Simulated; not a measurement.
One structure, 3 elements: TiOs, ZrOs, HfOs

Plane-wave DFT with scalar-relativistic PAW potentials, cutoff 500 eV, Γ-centred meshes chosen by cell and gap, Gaussian smearing with energies taken to zero width. Every cell was relaxed (cell and atoms) in a run of its own, within the symmetry of its start. Functional: r2SCAN.

All members share space group Pm-3m and the same sites; only the element on one set of sites changes (Ti, Zr, Hf). Members needn't be the stable form of their composition. Energies over the elements, where given, are against the elements' standard states in the same functional (H₂, N₂, O₂ and halogens uncorrected, Hg as a solid). The first member:

Space group Pm-3m (No. 221). a = 3.081 Å, b = 3.081 Å, c = 3.081 Å, α = 90.00°, β = 90.00°, γ = 90.00°
```tsv
atom	site	symmetry	x	y	z
Ti	1b	m-3m	0.5000	0.5000	0.5000
Os	1a	m-3m	0.0000	0.0000	0.0000
```

Task: How do size, gap and binding change down the group?

Result:
| compound | V (Å³/atom) | a (Å) | energy over elements (eV/atom) |
| --- | --- | --- | --- |
| TiOs | 14.62 | 3.081 | -0.814 |
| ZrOs | 17.53 | 3.273 | -0.633 |
| HfOs | 17.07 | 3.244 | -0.775 |

Over the series the volume has no steady trend down the group (least for Ti); all are metallic on the mesh; binding against the elements is strongest for Ti. Hf is no larger than Zr here (17.07 against 17.53 Å³/atom), as one expects from the lanthanide contraction and relativistic shrinking of 6s.

Spin-orbit coupling is left out, which matters for the bands of heavy elements.

Cost: 7 timed runs behind this (inputs of 2 atoms) took 15 to 47 s of wall time each (median 29 s), on 1 to 4 threads of Arm Neoverse N1 or Arm Neoverse V1 (where recorded). Launch command of the longest: `dft run input.yaml --threads 1 --pin off --max-ram 1331MiB --backend cpu --events-out ev --progress --plain --runs-dir out`. Some hosts were shared, so the times are rough. The program was a development build.
